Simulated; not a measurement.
## Band structure of MgRh

```
Mg Rh
1.0
     3.09920    0.00000    0.00000
     0.00000    3.09920    0.00000
     0.00000    0.00000    3.09920
Mg Rh
1 1
Direct
  0.00000 0.00000 0.00000
  0.50000 0.50000 0.50000
```

Atoms are numbered in the order listed.

The geometry is COD entry 1539836, unchecked; take it as a test cell.

Spin polarisation is left out, and whether a magnetic state lies lower isn't shown here.

Level of theory: DFT, LDA, all-electron LAPW, scalar-relativistic.

Sampling and basis: a Γ-centred 13×13×13 k mesh, Fermi–Dirac smearing of 0.05 eV, basis error target 0.25 meV/atom, no spin polarisation.

Points in fractions of the reciprocal vectors of this cell: Γ (0, 0, 0), X (0, 0.5, 0), M (0.5, 0.5, 0), R (0.5, 0.5, 0.5). The path joins them by straight lines in the order Γ–X–M–Γ–R–X–R–M; legs that retrace an earlier one aren't tabulated. Energies are in eV from the Fermi level.

Task: Metal or insulator at this level of theory?

Result: No gap opens: metallic or semimetallic.

Task: Tabulate bands 14 to 21, counted from the lowest band of the run, along the path.

Result: 
```json
{"k (1/Å)": "0.00", "point": "Γ", "band 14": "-6.99", "band 15": "-2.90", "band 16": "-2.90", "band 17": "-0.17", "band 18": "-0.17", "band 19": "-0.17", "band 20": "8.25", "band 21": "8.25"}
{"k (1/Å)": "0.14", "point": "", "band 14": "-6.90", "band 15": "-2.87", "band 16": "-2.85", "band 17": "-0.23", "band 18": "-0.23", "band 19": "-0.16", "band 20": "7.58", "band 21": "8.38"}
{"k (1/Å)": "0.29", "point": "", "band 14": "-6.64", "band 15": "-2.81", "band 16": "-2.74", "band 17": "-0.40", "band 18": "-0.40", "band 19": "-0.14", "band 20": "6.28", "band 21": "8.76"}
{"k (1/Å)": "0.43", "point": "", "band 14": "-6.21", "band 15": "-2.72", "band 16": "-2.58", "band 17": "-0.62", "band 18": "-0.62", "band 19": "-0.11", "band 20": "4.90", "band 21": "9.33"}
{"k (1/Å)": "0.58", "point": "", "band 14": "-5.65", "band 15": "-2.61", "band 16": "-2.43", "band 17": "-0.85", "band 18": "-0.85", "band 19": "-0.08", "band 20": "3.63", "band 21": "10.03"}
{"k (1/Å)": "0.72", "point": "", "band 14": "-5.02", "band 15": "-2.50", "band 16": "-2.38", "band 17": "-1.04", "band 18": "-1.04", "band 19": "-0.05", "band 20": "2.60", "band 21": "9.69"}
{"k (1/Å)": "0.87", "point": "", "band 14": "-4.42", "band 15": "-2.47", "band 16": "-2.43", "band 17": "-1.17", "band 18": "-1.17", "band 19": "-0.03", "band 20": "1.93", "band 21": "9.40"}
{"k (1/Å)": "1.01", "point": "X", "band 14": "-4.13", "band 15": "-2.58", "band 16": "-2.40", "band 17": "-1.22", "band 18": "-1.22", "band 19": "-0.02", "band 20": "1.69", "band 21": "9.30"}
{"k (1/Å)": "1.16", "point": "", "band 14": "-4.04", "band 15": "-2.69", "band 16": "-2.36", "band 17": "-1.21", "band 18": "-1.09", "band 19": "-0.08", "band 20": "1.69", "band 21": "9.28"}
{"k (1/Å)": "1.30", "point": "", "band 14": "-3.78", "band 15": "-2.93", "band 16": "-2.22", "band 17": "-1.19", "band 18": "-0.79", "band 19": "-0.25", "band 20": "1.69", "band 21": "9.18"}
{"k (1/Å)": "1.45", "point": "", "band 14": "-3.41", "band 15": "-3.21", "band 16": "-1.96", "band 17": "-1.16", "band 18": "-0.47", "band 19": "-0.42", "band 20": "1.67", "band 21": "8.41"}
{"k (1/Å)": "1.59", "point": "", "band 14": "-3.46", "band 15": "-3.04", "band 16": "-1.51", "band 17": "-1.12", "band 18": "-0.69", "band 19": "-0.02", "band 20": "1.63", "band 21": "7.01"}
{"k (1/Å)": "1.74", "point": "", "band 14": "-3.67", "band 15": "-2.75", "band 16": "-1.09", "band 17": "-0.89", "band 18": "-0.85", "band 19": "0.35", "band 20": "1.51", "band 21": "5.77"}
{"k (1/Å)": "1.88", "point": "", "band 14": "-3.79", "band 15": "-2.59", "band 16": "-1.07", "band 17": "-1.01", "band 18": "-0.06", "band 19": "0.62", "band 20": "1.24", "band 21": "4.86"}
{"k (1/Å)": "2.03", "point": "M", "band 14": "-3.84", "band 15": "-2.53", "band 16": "-1.06", "band 17": "-1.06", "band 18": "0.69", "band 19": "0.72", "band 20": "0.72", "band 21": "4.51"}
{"k (1/Å)": "2.23", "point": "", "band 14": "-3.76", "band 15": "-2.64", "band 16": "-1.03", "band 17": "-1.02", "band 18": "-0.21", "band 19": "0.11", "band 20": "1.70", "band 21": "5.05"}
{"k (1/Å)": "2.44", "point": "", "band 14": "-3.80", "band 15": "-2.79", "band 16": "-1.01", "band 17": "-0.93", "band 18": "-0.90", "band 19": "-0.81", "band 20": "2.78", "band 21": "5.68"}
{"k (1/Å)": "2.64", "point": "", "band 14": "-4.51", "band 15": "-2.61", "band 16": "-1.68", "band 17": "-1.27", "band 18": "-0.79", "band 19": "-0.72", "band 20": "3.92", "band 21": "6.03"}
{"k (1/Å)": "2.85", "point": "", "band 14": "-5.47", "band 15": "-2.55", "band 16": "-2.21", "band 17": "-1.11", "band 18": "-0.59", "band 19": "-0.53", "band 20": "5.13", "band 21": "6.42"}
{"k (1/Å)": "3.05", "point": "", "band 14": "-6.29", "band 15": "-2.70", "band 16": "-2.59", "band 17": "-0.65", "band 18": "-0.39", "band 19": "-0.34", "band 20": "6.39", "band 21": "7.03"}
{"k (1/Å)": "3.26", "point": "", "band 14": "-6.81", "band 15": "-2.84", "band 16": "-2.82", "band 17": "-0.29", "band 18": "-0.23", "band 19": "-0.21", "band 20": "7.60", "band 21": "7.81"}
{"k (1/Å)": "3.46", "point": "Γ", "band 14": "-6.99", "band 15": "-2.90", "band 16": "-2.90", "band 17": "-0.17", "band 18": "-0.17", "band 19": "-0.17", "band 20": "8.25", "band 21": "8.25"}
{"k (1/Å)": "3.71", "point": "", "band 14": "-6.72", "band 15": "-2.80", "band 16": "-2.80", "band 17": "-0.30", "band 18": "-0.28", "band 19": "-0.28", "band 20": "7.72", "band 21": "7.72"}
{"k (1/Å)": "3.96", "point": "", "band 14": "-5.94", "band 15": "-2.51", "band 16": "-2.51", "band 17": "-0.64", "band 18": "-0.61", "band 19": "-0.61", "band 20": "6.85", "band 21": "6.85"}
{"k (1/Å)": "4.21", "point": "", "band 14": "-4.80", "band 15": "-2.11", "band 16": "-2.11", "band 17": "-1.07", "band 18": "-1.07", "band 19": "-0.95", "band 20": "6.18", "band 21": "6.18"}
{"k (1/Å)": "4.46", "point": "", "band 14": "-3.71", "band 15": "-2.10", "band 16": "-2.10", "band 17": "-1.05", "band 18": "-1.05", "band 19": "-0.65", "band 20": "5.73", "band 21": "5.73"}
{"k (1/Å)": "4.72", "point": "", "band 14": "-3.24", "band 15": "-2.57", "band 16": "-2.57", "band 17": "-0.36", "band 18": "-0.36", "band 19": "0.87", "band 20": "5.33", "band 21": "5.33"}
{"k (1/Å)": "4.97", "point": "", "band 14": "-3.12", "band 15": "-2.94", "band 16": "-2.94", "band 17": "0.39", "band 18": "0.39", "band 19": "3.10", "band 20": "4.85", "band 21": "4.85"}
{"k (1/Å)": "5.22", "point": "R", "band 14": "-3.08", "band 15": "-3.08", "band 16": "-3.08", "band 17": "0.75", "band 18": "0.75", "band 19": "4.58", "band 20": "4.58", "band 21": "4.58"}
{"k (1/Å)": "5.42", "point": "", "band 14": "-3.12", "band 15": "-3.00", "band 16": "-2.96", "band 17": "0.40", "band 18": "0.60", "band 19": "3.80", "band 20": "4.14", "band 21": "5.09"}
{"k (1/Å)": "5.63", "point": "", "band 14": "-3.20", "band 15": "-2.79", "band 16": "-2.64", "band 17": "-0.31", "band 18": "0.06", "band 19": "2.68", "band 20": "3.13", "band 21": "6.28"}
{"k (1/Å)": "5.83", "point": "", "band 14": "-3.25", "band 15": "-2.45", "band 16": "-2.33", "band 17": "-1.03", "band 18": "-0.75", "band 19": "1.99", "band 20": "2.07", "band 21": "7.73"}
{"k (1/Å)": "6.04", "point": "", "band 14": "-3.21", "band 15": "-2.68", "band 16": "-2.04", "band 17": "-1.62", "band 18": "-0.89", "band 19": "0.89", "band 20": "1.82", "band 21": "9.21"}
{"k (1/Å)": "6.24", "point": "", "band 14": "-3.42", "band 15": "-3.04", "band 16": "-2.06", "band 17": "-1.64", "band 18": "-0.49", "band 19": "-0.09", "band 20": "1.72", "band 21": "9.24"}
{"k (1/Å)": "6.45", "point": "", "band 14": "-3.95", "band 15": "-2.76", "band 16": "-2.32", "band 17": "-1.33", "band 18": "-0.87", "band 19": "-0.15", "band 20": "1.70", "band 21": "9.28"}
{"k (1/Å)": "6.65", "point": "X", "band 14": "-4.13", "band 15": "-2.58", "band 16": "-2.40", "band 17": "-1.22", "band 18": "-1.22", "band 19": "-0.02", "band 20": "1.69", "band 21": "9.30"}
{"k (1/Å)": "8.08", "point": "R", "band 14": "-3.08", "band 15": "-3.08", "band 16": "-3.08", "band 17": "0.75", "band 18": "0.75", "band 19": "4.58", "band 20": "4.58", "band 21": "4.58"}
{"k (1/Å)": "8.23", "point": "", "band 14": "-3.12", "band 15": "-3.02", "band 16": "-3.02", "band 17": "0.50", "band 18": "0.74", "band 19": "4.35", "band 20": "4.35", "band 21": "4.59"}
{"k (1/Å)": "8.37", "point": "", "band 14": "-3.24", "band 15": "-2.84", "band 16": "-2.84", "band 17": "-0.12", "band 18": "0.74", "band 19": "3.80", "band 20": "3.80", "band 21": "4.60"}
{"k (1/Å)": "8.52", "point": "", "band 14": "-3.40", "band 15": "-2.55", "band 16": "-2.55", "band 17": "-0.85", "band 18": "0.72", "band 19": "3.08", "band 20": "3.08", "band 21": "4.60"}
{"k (1/Å)": "8.66", "point": "", "band 14": "-3.56", "band 15": "-2.17", "band 16": "-2.17", "band 17": "-1.54", "band 18": "0.71", "band 19": "2.33", "band 20": "2.33", "band 21": "4.57"}
{"k (1/Å)": "8.81", "point": "", "band 14": "-3.71", "band 15": "-2.08", "band 16": "-1.72", "band 17": "-1.72", "band 18": "0.70", "band 19": "1.60", "band 20": "1.60", "band 21": "4.54"}
{"k (1/Å)": "8.95", "point": "", "band 14": "-3.80", "band 15": "-2.42", "band 16": "-1.28", "band 17": "-1.28", "band 18": "0.69", "band 19": "0.99", "band 20": "0.99", "band 21": "4.52"}
{"k (1/Å)": "9.10", "point": "M", "band 14": "-3.84", "band 15": "-2.53", "band 16": "-1.06", "band 17": "-1.06", "band 18": "0.69", "band 19": "0.72", "band 20": "0.72", "band 21": "4.51"}
```

Timing: the run behind this (2 atoms in its input) took 30 s (wall time) on one thread of Arm Neoverse V1, with a peak memory of 0.42 GiB. Launch command: `dft run input.yaml --threads 1 --pin off --max-ram 3072MiB --backend cpu --events-out ev --progress --plain --runs-dir out`. The host was shared, and the program was a development build.
